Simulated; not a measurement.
# YHg$_{2}$: strain and displacement

```
CELL_PARAMETERS angstrom
4.77100 0.00000 0.00000
-2.38550 4.13181 0.00000
0.00000 0.00000 3.53600
ATOMIC_POSITIONS crystal
Y 0.00000 0.00000 0.00000
Hg 0.33333 0.66667 0.50000
Hg 0.66667 0.33333 0.50000
```

Atom numbers follow the list: Y1, Hg2, Hg3.

The cell is COD entry 1522355, as deposited and not checked against the literature; nothing was relaxed.

Spin polarisation is left out, and whether a magnetic state lies lower isn't shown here.

No spin–orbit coupling, which matters for the heavy atoms here.

Level of theory: DFT, PBEsol, all-electron PAW with datasets made for the crystal, scalar-relativistic.

Settings: a Γ-centred 10×10×12 k mesh, Fermi–Dirac smearing of 0.03 eV, cutoff 260 eV (chosen by the program for this cell), no spin polarisation.

The unchanged cell is at 0.41 GPa.

In a metal, stresses and small energies carry noise from the k mesh.

x, y and z are the Cartesian axes of the cell as listed; fractional coordinates follow a strain, and an engineering shear is twice the off-diagonal strain component.

Task: With this change (equal xy, yz and zx engineering shear strains of -2 %), what becomes of the energy and stress and forces?

Result: Energy change +4 meV/atom; stress change (xx, yy, zz, yz, xz, xy) 0.12, 0.06, 0.10, 0.64, 0.64, 1.13 GPa, compression positive; change of the force on Hg2 (0.120, 0.006, -0.007) eV/Å.

Task: With this change (equal xy, yz and zx engineering shear strains of -1 %), what becomes of the energy and stress and forces?

Result: Energy change under 1 meV/atom; stress change (xx, yy, zz, yz, xz, xy) 0.03, 0.01, 0.03, 0.32, 0.32, 0.57 GPa, compression positive; change of the force on Hg2 (0.061, 0.001, -0.002) eV/Å.

Task: With this change (equal xy, yz and zx engineering shear strains of +1 %), what becomes of the energy and stress and forces?

Result: Energy change under 1 meV/atom; stress change (xx, yy, zz, yz, xz, xy) 0.03, 0.02, 0.02, -0.32, -0.32, -0.56 GPa, compression positive; change of the force on Hg3 (0.065, -0.001, 0.002) eV/Å.

Task: With this change (equal xy, yz and zx engineering shear strains of +2 %), what becomes of the energy and stress and forces?

Result: Energy change +3 meV/atom; stress change (xx, yy, zz, yz, xz, xy) 0.12, 0.07, 0.10, -0.63, -0.63, -1.12 GPa, compression positive; change of the force on Hg3 (0.133, -0.005, 0.006) eV/Å.

Timing: 5 timed runs behind this (inputs of 3 atoms) took 36 s to 2.7 min of wall time each (median 2.5 min), on one thread of Arm Neoverse V1. Launch command: `dft run input.yaml --threads 1 --pin off --max-ram 4096MiB --backend cpu --events-out ev --progress --plain --runs-dir out`. The hosts were shared, so the times are rough. The program was a development build.
